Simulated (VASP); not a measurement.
Wanted: the native input for a VASP 6.6.1 run.

| Item | Value |
| --- | --- |
| Task | single point |
| Functional | PBEsol |
| Potentials or basis | VASP PAW PBE potentials, release 64 (K_sv, Co, F) |
| Cutoff | 520 eV |
| k mesh | 5 × 5 × 5 |
| Occupations | gaussian, width 0.05 eV |
| Spin | collinear spin, typed start |
| Starting moments | [0.0, 1.5, 0.0, 0.0, 0.0] μB |
| Fixed moment | 1.5 μB |
| Hubbard terms | Co d U = 6.0 eV |
| Dipole correction | no |
| Further INCAR settings | ALGO = Normal; EDIFF = 1e-07; NBANDS = 32 |

The structure of KCoF3 lies in POSCAR:

```
KCoF3
1.0
    4.0709990000      0.0000000000      0.0000000000
    0.0000000000      4.0709990000      0.0000000000
    0.0000000000      0.0000000000      4.0709990000
K Co F
1 1 3
Direct
    0.0000000000      0.0000000000      0.0000000000
    0.5000000000      0.5000000000      0.5000000000
    0.0000000000      0.5000000000      0.5000000000
    0.5000000000      0.0000000000      0.5000000000
    0.5000000000      0.5000000000      0.0000000000
```

The input as run:

INCAR

```
PREC = Accurate ; ENCUT = 520
EDIFF = 1E-7 ; ISMEAR = 0
SIGMA = 0.05 ; LREAL = False
LASPH = True ; NELM = 150
ALGO = Normal ; ISIF = 2
LWAVE = False ; LCHARG = False
ISPIN = 2 ; MAGMOM = 0 1.5 0 0 0
LORBIT = 11 ; NUPDOWN = 1.5
LMAXMIX = 4 ; LDAU = True
LDAUTYPE = 2 ; LDAUL = -1 2 -1
LDAUU = 0 6 0 ; LDAUJ = 0 0 0
LDAUPRINT = 1 ; GGA = PS
NBANDS = 32
```

KPOINTS

```
Automatic mesh
0
Gamma
  5 5 5
```

Potentials or basis: VASP PAW PBE potentials, release 64 (K_sv, Co, F).

Run with:

```bash
$ cat potpaw_PBE.64/K_sv/POTCAR potpaw_PBE.64/Co/POTCAR potpaw_PBE.64/F/POTCAR > POTCAR
$ mpirun -np 1 vasp_std > vasp.out
```

Results of the run:

* Pressure: -5.9 GPa
* Net moment: 1.50 μB per cell
* Site moments: K +0.00; Co +1.64; F -0.05 μB
* Valence electrons inside the program's atomic spheres: K 7.55; Co 7.88; F 6.06

Caveat: the PAW data sets were made with another functional, which shifts forces and pressure a little; the total moment is fixed, so each spin has its own Fermi level; a cell with one magnetic atom can't hold antiferromagnetic order, which such compounds often take.

It took 36 s on 1 thread of Intel(R) Xeon(R) 6975P-C (Granite Rapids) (shared host), peak memory 0.19 GiB.
